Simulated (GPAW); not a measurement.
## CsPbF3 in GPAW: convergence with smearing width (eV)

CsPbF3:

```
Pb Cs F
1.0
     4.77480    0.00000    0.00000
     0.00000    4.77480    0.00000
     0.00000    0.00000    4.77480
Pb Cs F
1 1 3
Direct
  0.00000 0.00000 0.00000
  0.50000 0.50000 0.50000
  0.00000 0.00000 0.50000
  0.00000 0.50000 0.00000
  0.50000 0.00000 0.00000
```

```yaml
Program: GPAW 26.7.0
Task: convergence study
Functional: PBEsol
Potentials_or_basis: PAW data sets generated in the run's folder for this functional
Cutoff: 800 eV
Basis: pw
k_mesh: 4 × 4 × 4
Occupations: gaussian, width 0.5 eV
Spin: no spin polarisation
```

These are the settings of the first run; the series varies smearing width (eV), with any setting tied to it.

Hardware: 1 thread of Intel(R) Xeon(R) Platinum 8488C (Sapphire Rapids), on a shared host.

| smearing width (eV) | energy less the tightest run, at zero smearing (meV/atom) | SCF cycles | CPU time (s) | peak memory (GiB) |
| --- | --- | --- | --- | --- |
| 0.5 | 0.00 | 10 | 26 | 0.24 |
| 0.3 | 0.00 | 10 | 27 | 0.24 |
| 0.2 | 0.00 | 10 | 26 | 0.24 |
| 0.15 | 0.00 | 10 | 26 | 0.24 |
| 0.1 | 0.00 | 10 | 26 | 0.24 |
| 0.05 | 0.00 | 10 | 26 | 0.24 |
| 0.025 | 0.00 | 10 | 26 | 0.24 |
| 0.01 | 0.00 | 10 | 26 | 0.24 |

Against the tightest run, the energy stays within 1 meV/atom from 0.5 on. The tightest run that finished is the yardstick and may itself not be fully converged.
